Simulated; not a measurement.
**In2SbAs under changes of volume**

One of the cells (33.024 Å³/atom); the others are scaled copies at fixed shape and fractional positions:

```
Sb In As
1.0
     2.26983    1.31049    7.40137
    -2.26983    1.31049    7.40137
     0.00000   -2.62098    7.40137
Sb In As
1 2 1
Direct
  0.62469 0.62469 0.62469
  0.49513 0.49513 0.49513
  0.00491 0.00491 0.00491
  0.12526 0.12526 0.12526
```

The cell comes from a database or a generator and needn't be the stable form of this composition.

- Program: an electronic-structure code
- Functional: LDA
- Potentials or basis: built-in PAW
- Cutoff: 420 eV (not typed: the program's choice for these potentials)
- k mesh: 7 × 7 × 7
- Occupations: fermi-dirac, width 0.05 eV
- Spin: no spin polarisation

```csv
volume (Å³/atom),energy over the lowest point (meV/atom),pressure (GPa),largest force (eV/Å)
31.043,0.00,-1.0,0.047
31.703,6.13,-1.9,0.030
32.364,?,?,?
33.024,28.97,-3.5,0.035
33.685,44.84,-4.2,0.045
34.345,63.21,-4.7,0.063
35.006,83.75,-5.2,0.078
```

What does the run at 32.364 Å³/atom give?

Energy over the lowest point 15.94 meV/atom; pressure -2.8 GPa; largest force 0.033 eV/Å.

Worked out: A Birch-Murnaghan fit of order 3 (a polynomial in V^(-2/3)) to the other rows has its minimum at 30.43 Å³/atom, just outside them, with B0 = V·E''(V) = 53 GPa and B' = 4.9 at fixed shape and positions, which overstates the stiffness. It gives 15.94 meV/atom at 32.364 Å³/atom, against the run's 15.94, and -dE/dV = -2.8 GPa, against -2.8.

Energies are extrapolated to zero smearing.

Caveats: the PAW data sets come from PBE, with cores solved anew for the run's functional, which leaves a small shift of forces and pressure.

Time and hardware: 7 timed runs behind this (LDA single point; inputs of 4 atoms) took 11 to 17 s of wall time each (median 11 s), on 2 threads of Arm Neoverse V2. Launch command: `dft run input.yaml --threads 2 --pin off --max-ram 5632MiB --backend cpu --events-out ev --progress --plain --runs-dir out`. The hosts were shared, and the program was a development build.
